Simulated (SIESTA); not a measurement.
The system is InF3.

```
In F
1.0
     2.60214    1.50235    4.90751
    -2.60214    1.50235    4.90751
     0.00000   -3.00469    4.90751
In F
2 6
Cartesian
  0.0000 0.0000 7.3613
  0.0000 0.0000 0.0000
  -0.7583 1.5023 8.5881
  -1.6802 0.0945 6.1344
  0.9219 1.4079 6.1344
  0.7583 -1.5023 6.1344
  -0.9219 -1.4079 8.5881
  1.6802 -0.0945 8.5881
```

The cell comes from a database or a generator and needn't be the stable form of this composition.

Base run:

| Quantity | Value |
| --- | --- |
| Program | SIESTA 5.4.2 |
| Functional | LDA |
| Potentials or basis | PseudoDojo 0.4 standard (LDA files) |
| Basis | DZP (energy shift 0.003 Ry; two zetas on semicore shells) |
| Grid cutoff | 800 Ry |
| Energy shift | 0.003 Ry |
| k mesh | 6 × 6 × 6 |
| Occupations | fermi-dirac, width 0.05 eV |
| Spin | no spin polarisation |

Its results: band gap on the k mesh 3.88 eV, indirect (least direct gap 3.90 eV); pressure -2.1 GPa; largest force 0.012 eV/Å.

Problem. The run is repeated on the same cell with these changes: functional from LDA to PBEsol; potentials or basis from PseudoDojo 0.4 standard (LDA files) to PseudoDojo 0.4 standard (PBEsol files). What comes out?

Solution. Band gap on the k mesh 4.01 eV, indirect (least direct gap 4.03 eV); pressure 2.8 GPa; largest force 0.200 eV/Å.

Caveats: spin-orbit coupling is left out, which moves the levels of the heavy elements; the basis of atomic orbitals isn't converged, which shifts pressures, moduli and gaps.

Wall-clock times with 8 atoms in the input: LDA band structure, 2.7 min; PBEsol band structure, 2.8 min. They ran on one thread of Arm Neoverse V2. Launch command of the longer: `siesta InF3.fdf > InF3.out 2>&1`. Each time covers all that its run computed. The hosts were shared with other jobs, which can slow a run.
